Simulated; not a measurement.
KCaF3:

```xyz
5
Lattice="4.4817 0.0000 0.0000 0.0000 4.4817 0.0000 0.0000 0.0000 4.4817" Properties=species:S:1:pos:R:3 pbc="T T T"
Ca    0.0000    0.0000    0.0000
K     2.2409    2.2409    2.2409
F     2.2409    0.0000    0.0000
F     0.0000    0.0000    2.2409
F     0.0000    2.2409    0.0000
```

The cell comes from a database or a generator and needn't be the stable form of this composition.

| Property | Result |
| --- | --- |
| Program | unnamed code |
| Task | relaxation of cell and atoms |
| Functional | r2SCAN |
| Potentials or basis | built-in PAW |
| Cutoff | 500 eV (not typed: the program's choice for these potentials) |
| k mesh | 6 × 6 × 6 |
| Occupations | fermi-dirac, width 0.05 eV |
| Spin | no spin polarisation |

At the start: volume 18.00 Å³/atom.

Task: Where does the relaxation end?

Result: It ends after 6 steps and the volume is 17.22 Å³/atom (-4.3 %); space group Pm-3m (No. 221, to 0.05 Å).

The path:
| step | energy change (eV) | largest force (eV/Å) | volume (Å³) |
| --- | --- | --- | --- |
| 1 | 0.0000 | 0.0000 | 90.02 |
| 2 | -0.0284 | 0.0000 | 86.91 |
| 3 | -0.0302 | 0.0000 | 86.00 |
| 4 | -0.0279 | 0.0000 | 86.00 |
| 5 | -0.0278 | 0.0000 | 86.11 |
| 6 | -0.0279 | 0.0000 | 86.11 |

Final structure:
```yaml
crystal:
  lattice:
    - [4.41596, 0.00000, 0.00000]
    - [0.00000, 4.41596, 0.00000]
    - [0.00000, 0.00000, 4.41596]
  atoms:
    - { symbol: Ca, position: [0.00000, 0.00000, 0.00000] }
    - { symbol: K, position: [0.50000, 0.50000, 0.50000] }
    - { symbol: F, position: [0.50000, 0.00000, 0.00000] }
    - { symbol: F, position: [0.00000, 0.00000, 0.50000] }
    - { symbol: F, position: [0.00000, 0.50000, 0.00000] }
```

Caveat: the plane-wave basis is chosen anew once the cell has moved, so the energies of steps on either side of that aren't comparable; the PAW data sets come from PBE, with cores solved anew for the run's functional, which leaves a small shift of forces and pressure.

Timing: the r2SCAN cell relaxation behind this (5 atoms in its input) took 16 s on 2 threads of Intel Xeon Platinum 8488C (Sapphire Rapids), with a peak memory of 0.65 GiB. Launch command: `dft run input.yaml --threads 2 --pin off --max-ram 5632MiB --backend cpu --events-out ev --progress --plain --runs-dir out`. The host was shared with other jobs. The program was a development build.
